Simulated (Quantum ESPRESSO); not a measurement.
# TaRu (P4/mmm) in Quantum ESPRESSO: further runs

The runs below take TaRu through relaxation of the atoms, with PBEsol.

Program: Quantum ESPRESSO 7.5. These are calculated values, not measurements. Logs are shortened: lines on timing, memory, paths and dates and some standing lists are left out, and cuts for length are marked.

### 1 The structure

The structure is tetragonal, space group P4/mmm (No. 123). The conventional cell has a = 3.187 Å, b = 3.187 Å, c = 3.060 Å, α = 90.00°, β = 90.00°, γ = 90.00°. Around Ta (site symmetry 4/mmm) lie 8 Ru at 2.72 Å and 2 Ta at 3.06 Å. Ru (site symmetry 4/mmm) has 8 Ta at 2.72 Å and 2 Ru at 3.06 Å as nearest neighbours.

### 2 Relaxation of the atoms, PBEsol, 15.54 Å³/atom

File pw.in:

```
&CONTROL
  calculation = 'relax'
  prefix = 'pwscf'
  outdir = './tmp'
  pseudo_dir = './pseudo'
  tprnfor = .true.
  tstress = .true.
  disk_io = 'low'
  nstep = 40
  forc_conv_thr = 0.0004
  etot_conv_thr = 1d-05
/
&SYSTEM
  ibrav = 0
  A = 3.187
  nat = 2
  ntyp = 2
  ecutwfc = 56
  ecutrho = 448
  nbnd = 22
  occupations = 'smearing'
  smearing = 'fd'
  degauss = 0.00367493
/
&ELECTRONS
  conv_thr = 4d-10
  electron_maxstep = 120
  mixing_beta = 0.5
/
&IONS
  ion_dynamics = 'bfgs'
/
ATOMIC_SPECIES
Ta   180.9479 ta_pbesol_v1.uspp.F.UPF
Ru   101.0700 ru_pbesol_v1.2.uspp.F.UPF
CELL_PARAMETERS alat
   1.0000000000    0.0000000000    0.0000000000
   0.0000000000    1.0000000000    0.0000000000
   0.0000000000    0.0000000000    0.9600000000
ATOMIC_POSITIONS alat
Ta     0.5000000000    0.5000000000    0.4800000000
Ru     0.0000000000    0.0000000000    0.0000000000
K_POINTS automatic
8 8 8 0 0 0
```

Potentials or basis: GBRV 1.5 PBEsol.

The run is started by

```console
> OMP_NUM_THREADS=1 mpirun -n 2 pw.x -nk 2 -in pw.in > pw.out
```

pw.out:

```text
This program is part of the open-source Quantum ESPRESSO suite
     for quantum simulation of materials; please cite
[... 6 lines left out ...]
     using ibrav=0 with symmetry is DISCOURAGED, use correct ibrav instead

     K-points division:     npool     =       2
     Subspace diagonalization in iterative solution of the eigenvalue problem:
     a serial algorithm will be used

     G-vector sticks info
     --------------------
     sticks:   dense  smooth     PW     G-vecs:    dense   smooth      PW
     Sum        1305     657    197                33543    11859    2075

     Using Slab Decomposition

     bravais-lattice index     =            0
     lattice parameter (alat)  =       6.0226  a.u.
     unit-cell volume          =     209.7075 (a.u.)^3
     number of atoms/cell      =            2
     number of atomic types    =            2
     number of electrons       =        29.00
     number of Kohn-Sham states=           22
     kinetic-energy cutoff     =      56.0000  Ry
     charge density cutoff     =     448.0000  Ry
     scf convergence threshold =      4.0E-10
     mixing beta               =       0.5000
     number of iterations used =            8  plain     mixing
     energy convergence thresh.=      1.0E-05
     force convergence thresh. =      4.0E-04
     Exchange-correlation= SLA  PW   PSX  PSC
                           (   1   4  10   8   0   0   0)
     nstep                     =           40

     celldm(1)=   6.022557  celldm(2)=   0.000000  celldm(3)=   0.000000
     celldm(4)=   0.000000  celldm(5)=   0.000000  celldm(6)=   0.000000

     crystal axes: (cart. coord. in units of alat)
               a(1) = (   1.000000   0.000000   0.000000 )
               a(2) = (   0.000000   1.000000   0.000000 )
               a(3) = (   0.000000   0.000000   0.960000 )

     reciprocal axes: (cart. coord. in units 2 pi/alat)
               b(1) = (  1.000000  0.000000  0.000000 )
               b(2) = (  0.000000  1.000000  0.000000 )
               b(3) = (  0.000000  0.000000  1.041667 )

     PseudoPot. # 1 for Ta read from file:
     ta_pbesol_v1.uspp.F.UPF
     Pseudo is Ultrasoft + core correction, Zval = 13.0
     Generated by new atomic code, or converted to UPF format
     Using radial grid of  921 points,  7 beta functions with:
                l(1) =   0
                l(2) =   0
                l(3) =   1
                l(4) =   1
                l(5) =   2
                l(6) =   2
                l(7) =   3
     Q(r) pseudized with  6 coefficients,  rinner =    1.300   1.300   1.300
                                                       1.300   1.300   1.300
                                                       1.300

     PseudoPot. # 2 for Ru read from file:
     ru_pbesol_v1.2.uspp.F.UPF
     Pseudo is Ultrasoft + core correction, Zval = 16.0
     Generated by new atomic code, or converted to UPF format
     Using radial grid of  967 points,  6 beta functions with:
                l(1) =   0
                l(2) =   0
                l(3) =   1
                l(4) =   1
                l(5) =   2
                l(6) =   2
     Q(r) pseudized with  8 coefficients,  rinner =    1.300   1.300   1.300
                                                       1.300   1.300

     atomic species   valence    mass     pseudopotential
     Ta               13.00   180.94790     Ta( 1.00)
     Ru               16.00   101.07000     Ru( 1.00)

     16 Sym. Ops., with inversion, found

   Cartesian axes

     site n.     atom                  positions (alat units)
         1        Ta     tau(   1) = (   0.5000000   0.5000000   0.4800000  )
         2        Ru     tau(   2) = (   0.0000000   0.0000000   0.0000000  )

     number of k points=    75  Fermi-Dirac smearing, width (Ry)=  0.0037
                       cart. coord. in units 2pi/alat
        k(    1) = (   0.0000000   0.0000000   0.0000000), wk =   0.0039062
        k(    2) = (   0.0000000   0.0000000   0.1302083), wk =   0.0078125
        k(    3) = (   0.0000000   0.0000000   0.2604167), wk =   0.0078125
        k(    4) = (   0.0000000   0.0000000   0.3906250), wk =   0.0078125
        k(    5) = (   0.0000000   0.0000000  -0.5208333), wk =   0.0039062
        k(    6) = (   0.0000000   0.1250000   0.0000000), wk =   0.0156250
[... 67 lines left out ...]
        k(   74) = (  -0.5000000  -0.5000000   0.3906250), wk =   0.0078125
        k(   75) = (  -0.5000000  -0.5000000  -0.5208333), wk =   0.0039062

     Dense  grid:    33543 G-vectors     FFT dimensions: (  45,  45,  40)

     Smooth grid:    11859 G-vectors     FFT dimensions: (  30,  30,  27)

     Initial potential from superposition of free atoms

     starting charge      27.9990, renormalised to      29.0000

     negative rho (up, down):  1.696E-01 0.000E+00
     Starting wfcs are   26 randomized atomic wfcs

     Self-consistent Calculation

     iteration #  1     ecut=    56.00 Ry     beta= 0.50
     Davidson diagonalization with overlap
     ethr =  1.00E-02,  avg # of iterations =  3.0

     negative rho (up, down):  1.707E-01 0.000E+00

     total energy              =    -335.69173154 Ry
     estimated scf accuracy    <       1.00663352 Ry

     iteration #  2     ecut=    56.00 Ry     beta= 0.50
     Davidson diagonalization with overlap
     ethr =  3.47E-03,  avg # of iterations =  2.0
[... 78 lines left out ...]
     iteration # 11     ecut=    56.00 Ry     beta= 0.50
     Davidson diagonalization with overlap
     ethr =  8.64E-12,  avg # of iterations =  1.2

     negative rho (up, down):  1.719E-01 0.000E+00

     End of self-consistent calculation

          k = 0.0000 0.0000 0.0000 (  1477 PWs)   bands (ev):

   -51.1267 -46.5605 -21.1339 -21.1339 -21.1104 -12.9058 -12.9058 -12.8381
    13.0064  15.8548  15.9342  19.3380  19.7318  19.7318  22.7413  23.3606
    26.2577  26.2577  26.3096  29.8212  29.8212  30.9595

          k = 0.0000 0.0000 0.1302 (  1482 PWs)   bands (ev):

   -51.1246 -46.5581 -21.1321 -21.1300 -21.1300 -12.9090 -12.9048 -12.9048
    13.3846  16.0436  16.2390  19.4686  19.6588  19.6588  22.9336  22.9600
    25.0712  25.0712  26.0329  29.8427  31.3830  31.3830
[... 427 lines left out ...]
          k =-0.5000-0.5000 0.3906 (  1500 PWs)   bands (ev):

   -51.1007 -46.5219 -21.2182 -21.2069 -21.2069 -13.1864 -13.1616 -13.1616
    17.9003  17.9946  17.9946  18.4643  19.3774  19.3774  21.6485  21.9834
    25.7231  26.2202  29.6659  29.9568  30.8527  30.8527

          k =-0.5000-0.5000-0.5208 (  1504 PWs)   bands (ev):

   -51.0990 -46.5187 -21.2414 -21.2009 -21.2009 -13.2486 -13.1646 -13.1646
    18.1193  18.1193  18.3196  18.8745  18.8745  19.1536  21.6650  21.8739
    26.2578  26.6160  29.2535  30.1059  31.5621  31.7801

     the Fermi energy is    22.0009 ev

!    total energy              =    -336.04122279 Ry
     estimated scf accuracy    <          9.3E-12 Ry
     smearing contrib. (-TS)   =      -0.00144665 Ry
     internal energy E=F+TS    =    -336.03977614 Ry

     The total energy is F=E-TS. E is the sum of the following terms:
     one-electron contribution =     -54.47039587 Ry
     hartree contribution      =      45.37173579 Ry
     xc contribution           =     -67.83586932 Ry
     ewald contribution        =    -259.10524673 Ry

     convergence has been achieved in  11 iterations

     negative rho (up, down):  1.719E-01 0.000E+00

     Forces acting on atoms (cartesian axes, Ry/au):

     atom    1 type  1   force =     0.00000000    0.00000000    0.00000000
     atom    2 type  2   force =     0.00000000    0.00000000    0.00000000

     Total force =     0.000000     Total SCF correction =     0.000000

     Computing stress (Cartesian axis) and pressure

     negative rho (up, down):  1.719E-01 0.000E+00
          total   stress  (Ry/bohr**3)                   (kbar)     P=       -9.95
   0.00001649   0.00000000   0.00000000            2.43        0.00        0.00
   0.00000000   0.00001649   0.00000000            0.00        2.43        0.00
   0.00000000   0.00000000  -0.00023589            0.00        0.00      -34.70

     BFGS Geometry Optimization
     Energy error            =      0.0E+00 Ry
     Gradient error          =      0.0E+00 Ry/Bohr

     bfgs converged in   1 scf cycles and   0 bfgs steps
     (criteria: energy <  1.0E-05 Ry, force <  4.0E-04 Ry/Bohr)

     End of BFGS Geometry Optimization

     Final energy             =    -336.0412227856 Ry
Begin final coordinates

ATOMIC_POSITIONS (alat)
Ta               0.5000000000        0.5000000000        0.4800000000
Ru               0.0000000000        0.0000000000        0.0000000000
End final coordinates

=------------------------------------------------------------------------------=
   JOB DONE.
=------------------------------------------------------------------------------=
```

Wall time 21 s (2 MPI ranks of Arm Neoverse V2, shared host); peak memory 0.36 GiB.

Results:

```yaml
Free_energy: -4572.0738 eV
Pressure_after_relaxing: -1.0 GPa
Band_gap_on_the_k_mesh: none (metal or under the smearing width)
```

Caveat: the relaxation stopped at its first step, so nothing moved.

### 3 Relaxation of the atoms, PBEsol, 15.86 Å³/atom

pw.in, as its differences from that of step 2:

```diff
@@ -38,5 +38,5 @@
    0.0000000000    1.0000000000    0.0000000000
-   0.0000000000    0.0000000000    0.9600000000
+   0.0000000000    0.0000000000    0.9800000000
 ATOMIC_POSITIONS alat
-Ta     0.5000000000    0.5000000000    0.4800000000
+Ta     0.5000000000    0.5000000000    0.4900000000
 Ru     0.0000000000    0.0000000000    0.0000000000
```

Potentials or basis: GBRV 1.5 PBEsol.

The run is started by

```console
> OMP_NUM_THREADS=1 mpirun -n 2 pw.x -nk 2 -in pw.in > pw.out
```

Wall time 22 s (2 MPI ranks of Arm Neoverse V2, shared host); peak memory 0.36 GiB.

The run converged. Its results:

* Free energy: -4572.0469 eV
* Pressure after relaxing: -6.3 GPa
* Band gap on the k mesh: none (metal or under the smearing width)

Caveat: the relaxation stopped at its first step, so nothing moved.
